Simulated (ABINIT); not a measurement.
A run of ABINIT 10.8.3 (patched build) is set up as follows.

run.abi

```
# Pseudopotentials
pp_dirpath "./"
pseudos "Au.upf, Ti.upf"

# Structure
acell 5.6436215806 5.6436215805 8.6058467866
rprim
     1.0000000000     0.0000000000     0.0000000000
    -0.5000000000     0.8660254038     0.0000000000
     0.0000000000     0.0000000000     1.0000000000
ntypat 2
znucl 79 22
natom 2
typat 1 2
xred
     0.3333333333     0.6666666667     0.5000000000
     0.0000000000     0.0000000000     0.0000000000

# Plane-wave basis
ecut 42.0

# k points
kptopt 1
ngkpt 10 10 6
nshiftk 1
shiftk 0.0 0.0 0.0

# Exchange and correlation
ixc -116133

# Bands and occupations
nband 20
occopt 3
tsmear 0.00183747

# SCF cycle
nstep 100
tolvrs 1.0e-10

# Output
iomode 3
prtwf 0
prtden 0
prteig 0
prtebands 0
```

Potentials or basis: PseudoDojo NC SR PBEsol v0.4.1 standard.

Command:

```console
$ abinit run.abi > log 2>&1
```

Task: What does it give for the band gap on the k mesh?

Result: None (metal or under the smearing width).

Task: Estimate the pressure.

Result: -7.4 GPa.

Stress tensor (GPa, compression positive):
```
-7.21  0.00  0.00
 0.00 -7.21  0.00
 0.00  0.00 -7.78
```

Spin-orbit coupling is left out, which matters for the levels of Au.

The PBEsol single point behind this (2 atoms in its input) took 2.2 min (wall time) on one thread of Arm Neoverse V2. The host was shared with other jobs, which can slow a run.
